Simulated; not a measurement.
# Energy landscape near a NbRu structure

The calculation used DFT PBE, scalar-relativistic, plane waves, PAW.

Settings: cutoff 420 eV, Γ-centred mesh 14×14×14 on the computed 2-atom cell, Gaussian smearing of 0.10 eV; no spin polarisation.

Reference cell:

```yaml
crystal:
  lattice:
    - [3.18400, 0.00000, 0.00000]
    - [0.00000, 3.18400, 0.00000]
    - [0.00000, 0.00000, 3.18400]
  atoms:
    - { symbol: Nb, position: [0.00000, 0.00000, 0.00000] }
    - { symbol: Ru, position: [0.50000, 0.50000, 0.50000] }
```

Each variant moves atoms of this cell by the vectors given, if any (Å), and then applies a symmetric strain (tensor components, Cartesian axes). The reference cell isn't relaxed at this level. Energies are per atom at zero smearing, counted from the lowest variant. Pressure is positive in compression.

1. strain (xx yy zz yz xz xy, %) 4.72 4.72 4.72 0.00 0.00 0.00
2. strain (xx yy zz yz xz xy, %) 4.94 4.94 4.94 0.00 0.00 0.00
3. strain (xx yy zz yz xz xy, %) 1.96 1.96 1.96 0.00 0.00 0.00

Task: Order the variants by energy, lowest first.

Result: 3 (0.0 meV/atom), 1 (177.0 meV/atom), 2 (195.7 meV/atom).

Task: Order them by pressure, highest first.

Result: 3 (-13.68 GPa), 1 (-24.92 GPa), 2 (-25.63 GPa).

Run times: 3 timed runs behind this (PBE single point; inputs of 2 atoms) took 6.2 to 8 s of wall time each, on one thread (processor not recorded). Launch command: `dft run input.yaml --threads 1 --pin off --max-ram 1331MiB --backend cpu --events-out ev --progress --plain --runs-dir out`. The program was a development build.
